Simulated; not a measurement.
InBi:

```xyz
4
Lattice="4.9589 0.0000 0.0000 0.0000 4.9589 0.0000 0.0000 0.0000 4.8396" Properties=species:S:1:pos:R:3 pbc="T T T"
Bi    2.4794    0.0000    2.9434
Bi    0.0000    2.4794    1.8962
In    2.4794    2.4794    0.0000
In    0.0000    0.0000    0.0000
```

| Property | Result |
| --- | --- |
| Program | unnamed code |
| Task | relaxation of cell and atoms |
| Functional | PBEsol |
| Dispersion | D3(BJ) |
| Potentials or basis | built-in PAW |
| Cutoff | 420 eV (not typed: the program's choice for these potentials) |
| k mesh | 6 × 6 × 6 |
| Occupations | fermi-dirac, width 0.05 eV |
| Spin | no spin polarisation |

At the start: volume 29.75 Å³/atom.

Question: How do energy, volume and symmetry change on relaxing?

Answer: It ends after 8 steps and the volume is 27.44 Å³/atom (-7.8 %); space group P4/nmm (No. 129, to 0.05 Å).

The path:
```csv
step,energy change (eV),largest force (eV/Å),volume (Å³)
1,0.0000,0.0207,119.01
2,-0.0849,0.1527,108.31
3,-0.0969,0.0450,110.72
4,-0.1001,0.0190,110.24
5,-0.1006,0.0241,109.38
6,-0.1017,0.0139,109.90
7,-0.1019,0.0024,109.75
8,-0.1000,0.0024,109.75
```

Final structure:
```
Bi In
1.0
     4.86394    0.00000    0.00000
     0.00000    4.86394    0.00000
     0.00000    0.00000    4.63909
Bi In
2 2
Direct
  0.50000 0.00000 0.58675
  0.00000 0.50000 0.41325
  0.50000 0.50000 0.00000
  0.00000 0.00000 0.00000
```

Caveat: the plane-wave basis is chosen anew once the cell has moved, so the energies of steps on either side of that aren't comparable; the PAW data sets come from PBE, with cores solved anew for the run's functional, which leaves a small shift of forces and pressure.

Timing: the PBEsol+D3(BJ) cell relaxation behind this (4 atoms in its input) needed 31 s (wall time) on 2 threads of Intel Xeon Platinum 8259CL (Skylake/Cascade Lake), with a peak memory of 0.51 GiB. Command: `dft run input.yaml --threads 2 --pin off --max-ram 5632MiB --backend cpu --events-out ev --progress --plain --runs-dir out`. The host was shared, and the program was a development build.
